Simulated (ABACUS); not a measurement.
# TbN (Fm-3m) in ABACUS: further runs, part 2 of 2

ABACUS 3.10.1. Earlier steps stand in the parts before.

## Step 3: Single point, PBE, collinear spin, ferromagnetic start (atoms moved at random, drawn with an rms of 0.05 Å)

File INPUT:

```
INPUT_PARAMETERS
suffix              TbN
calculation         scf
basis_type          pw
pseudo_dir          ./
symmetry            1
dft_functional      pbe
ecutwfc             84
pseudo_rcut         10
nspin               2
nbands              12
ks_solver           dav
smearing_method     fd
smearing_sigma      0.00367493
scf_thr             1e-08
scf_nmax            100
mixing_type         broyden
mixing_beta         0.4
cal_force           1
cal_stress          1
kpar                4
```

File STRU:

```
ATOMIC_SPECIES
Tb 158.9254 Tb.upf
N 14.0070 N.upf

LATTICE_CONSTANT
1.8897261246

LATTICE_VECTORS
0.0000000000 2.4665000000 2.4665000000
2.4665000000 0.0000000000 2.4665000000
2.4665000000 2.4665000000 0.0000000000

ATOMIC_POSITIONS
Direct

Tb
0.0
1
-0.0118470000 0.0020720000 0.0086020000 1 1 1 mag 0

N
0.0
1
0.4903650000 0.4951400000 0.5071120000 1 1 1 mag 0
```

File KPT:

```
K_POINTS
0
Gamma
9 9 9 0 0 0
```

Potentials or basis: PseudoDojo NC SR 0.4.1 PBE standard, lanthanides 3+ (f in core), plane waves.

The run is started by

```bash
OMP_NUM_THREADS=1 mpirun -np 4 abacus > log
```

running log:

```text
ABACUS v3.10.1

               Atomic-orbital Based Ab-initio Computation at UStc

 ------------------------------------------------------------------------------------

 READING GENERAL INFORMATION
                           global_out_dir = OUT.TbN/
                           global_in_card = INPUT
                               pseudo_dir = ./
[... 8 lines left out ...]

 READING ATOM TYPE 1
                               atom label = Tb
                      L=0, number of zeta = 1
                      L=1, number of zeta = 1
                      L=2, number of zeta = 1
             number of atom for this type = 1
               magnetization of element 1 = 0

 READING ATOM TYPE 2
                               atom label = N
                      L=0, number of zeta = 1
                      L=1, number of zeta = 1
                      L=2, number of zeta = 1
             number of atom for this type = 1
               magnetization of element 2 = 0
          Autoset magnetism for this atom = 1
          Autoset magnetism for this atom = 1

                        TOTAL ATOM NUMBER = 2
DIRECT COORDINATES
    atom                   x                   y                   z     mag                  vx                  vy                  vz
taud_Tb1            0.9881530000        0.0020720000        0.0086020000  1.0000        0.0000000000        0.0000000000        0.0000000000
taud_N1            0.4903650000        0.4951400000        0.5071120000  1.0000        0.0000000000        0.0000000000        0.0000000000

                          Volume (Bohr^3) = 202.521
                             Volume (A^3) = 30.0105

 Lattice vectors: (Cartesian coordinate: in unit of a_0)
                   +0             +2.4665             +2.4665
              +2.4665                  +0             +2.4665
              +2.4665             +2.4665                  +0
 Reciprocal vectors: (Cartesian coordinate: in unit of 2 pi/a_0)
            -0.202716           +0.202716           +0.202716
            +0.202716           -0.202716           +0.202716
            +0.202716           +0.202716           -0.202716
[... 213 lines left out ...]

 -------------------------------------------
 SELF-CONSISTENT
 -------------------------------------------
                                 init_chg = atomic

 PW ALGORITHM --------------- ION=   1  ELEC=   1--------------------------------
          total magnetism (Bohr mag/cell) = 0.00274336
       absolute magnetism (Bohr mag/cell) = 0.236824
                        nelec for spin up = 8.00137
                      nelec for spin down = 7.99863
[... 145 lines left out ...]
 Density error is 6.70582677025e-09
                          Error Threshold = 7.24133223328e-10
----------------------------------------------------------
     Energy           Rydberg                 eV
----------------------------------------------------------
 E_KohnSham     -106.2874621097      -1446.1151106507
 E_KS(sigma->0) -106.2874327184      -1446.1147107624
 E_Harris       -106.2875512045      -1446.1163228480
 E_band         -3.7371338366        -50.8463143669
 E_one_elec     -5.3701492394        -73.0646287668
 E_Hartree      11.5378981767        156.9811581465
 E_xc           -27.7912089481       -378.1187960034
 E_Ewald        -84.6639433163       -1151.9120442505
 E_entropy(-TS) -0.0000587825        -0.0007997765
 E_descf        0.0000000000         0.0000000000
 E_exx          0.0000000000         0.0000000000
 E_Fermi        0.9107180991         12.3909554194
----------------------------------------------------------

 charge density convergence is achieved
 final etot is -1446.1151107 eV
 EFERMI = 12.390955419 eV

 STATE ENERGY(eV) AND OCCUPATIONS    NSPIN == 2
SPIN UP :
 1/92 kpoint (Cartesian) = 0.0000 0.0000 0.0000 (2685 pws)
       1       -31.7232     0.00137174
       2       -8.10909     0.00137174
       3       -8.10885     0.00137174
       4       -8.10880     0.00137174
       5      -0.606912     0.00137174
       6        12.3738    0.000802364
       7        12.3744    0.000798294
       8        12.3760    0.000787896
       9        15.4304    5.45843e-30
      10        15.4362    4.86265e-30
      11        15.4370    4.78424e-30
      12        16.1063    7.35408e-36
[... 57 lines left out ...]
 6/92 kpoint (Cartesian) = 0.022524 -0.022524 0.022524 (2670 pws)
       1       -31.7123     0.00274348
       2       -8.27672     0.00274348
       3       -8.12017     0.00274348
       4       -8.12009     0.00274348
       5      -0.374013     0.00274348
       6        11.5761     0.00274348
       7        11.9350     0.00274318
       8        11.9374     0.00274317
       9        15.5296    1.49968e-30
      10        15.7538    1.69310e-32
      11        15.7579    1.56181e-32
      12        16.8691    3.48298e-42

[... levels at 178 further k points ...]

------------------------------------------------------------------------------------------
 TOTAL-FORCE (eV/Angstrom)
------------------------------------------------------------------------------------------
                       Tb1         0.0018614582        -0.0002131013         0.0012394898
                        N1        -0.0018614582         0.0002131013        -0.0012394898
------------------------------------------------------------------------------------------

----------------------------------------------------------------
 TOTAL-STRESS (KBAR)
----------------------------------------------------------------
         0.4839938888         0.0117651382        -0.0754751074
         0.0117651382        -0.4447239065         0.0067830202
        -0.0754751074         0.0067830202        -0.1492011082
----------------------------------------------------------------
 TOTAL-PRESSURE: -0.036644 KBAR

 --------------------------------------------
 !FINAL_ETOT_IS -1446.1151106506617907 eV
 --------------------------------------------
```

It took 100 s on 4 MPI ranks of Intel Xeon Platinum 8488C (Sapphire Rapids), shared host; peak memory 0.8 GiB.

Results:

```
Free energy            : -1446.1151 eV
Band gap on the k mesh : 0.06 eV, indirect (least direct gap 0.39 eV)
Net moment             : 0.00 μB per cell
Absolute moment        : 0.00 μB per cell
```

Forces on the atoms (eV/Å):
```
Tb   0.002  0.000  0.001
N   -0.002  0.000 -0.001
```

Caveat: the magnetic or orbital state may not be the lowest; all typed moments are zero, and the program then starts from 1 μB on every atom; there are fewer bands than atomic start orbitals, so a level may be missed at k points of high symmetry; spin-orbit coupling is left out, which moves the levels of the heavy elements; an odd mesh through Γ misses points on the zone boundary, where band edges often lie; the 4f electrons are frozen in the core as for a trivalent ion, so they carry no moment and show no levels.
